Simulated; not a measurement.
Coordination and H-2 quadrupole coupling in Ca₄H₁₂Rh₃

Cell: a Materials Project structure (computed, not necessarily an observed phase).

```xyz
19
Lattice="-3.6352 3.6352 3.6352 3.6352 -3.6352 3.6352 3.6352 3.6352 -3.6352" Properties=species:S:1:pos:R:3 pbc="T T T"
Ca    1.8176    1.8176   -1.8176
Ca    1.8176   -1.8176    1.8176
Ca   -1.8176    1.8176    1.8176
Ca    1.8176    1.8176    1.8176
H     0.0000    0.0000    5.3280
H     0.0000    1.9425    0.0000
H     1.9425    0.0000    0.0000
H     0.0000    0.0000    1.9425
H     0.0000    5.3280    0.0000
H     5.3280    0.0000    0.0000
H     0.0000    3.6352    1.8176
H     0.0000    1.8176    3.6352
H     1.8176    3.6352    0.0000
H     3.6352    1.8176    0.0000
H     3.6352    0.0000    1.8176
H     1.8176    0.0000    3.6352
Rh    3.6352    0.0000    0.0000
Rh    0.0000    0.0000    3.6352
Rh    0.0000    3.6352    0.0000
```

Atoms are numbered from 1 in the order listed; like atoms form one site, named after its first atom.

All values are calculated (DFT, PBE, plane waves and PAW, with spin–orbit coupling, 420 eV cutoff, Γ-centred 7×7×7 k-points, Fermi–Dirac smearing 0.05 eV), not measured.

Q(H-2) = 2.858 mb.

Task: Order the H environments from the weakest to the strongest quadrupole coupling.
A. H5: 1 Rh at 1.69 Å; also 4 Ca at 2.57 Å
B. H11: 2 Rh at 1.82 Å, angle 180°; also 4 Ca at 2.57 Å

Result: B (0.045 MHz, η = 0.00), A (0.053 MHz, η = 0.00).

An axis of threefold or higher order runs through H11 and H5, so V_zz lies along it and η is zero.

With no gap above 0.1 eV, as in a metal, the gradients converge slowly in k; expect changes of a tenth or more on a denser mesh.

Time and hardware: the run behind this (19 atoms in its input) took 3.8 min of wall time on one thread of Arm Neoverse V1. Command: `dft run input.yaml --threads 1 --pin off --max-ram 2560MiB --backend cpu --events-out ev --progress --plain --runs-dir out`. The host was shared, so the time is rough. The program was a development build.
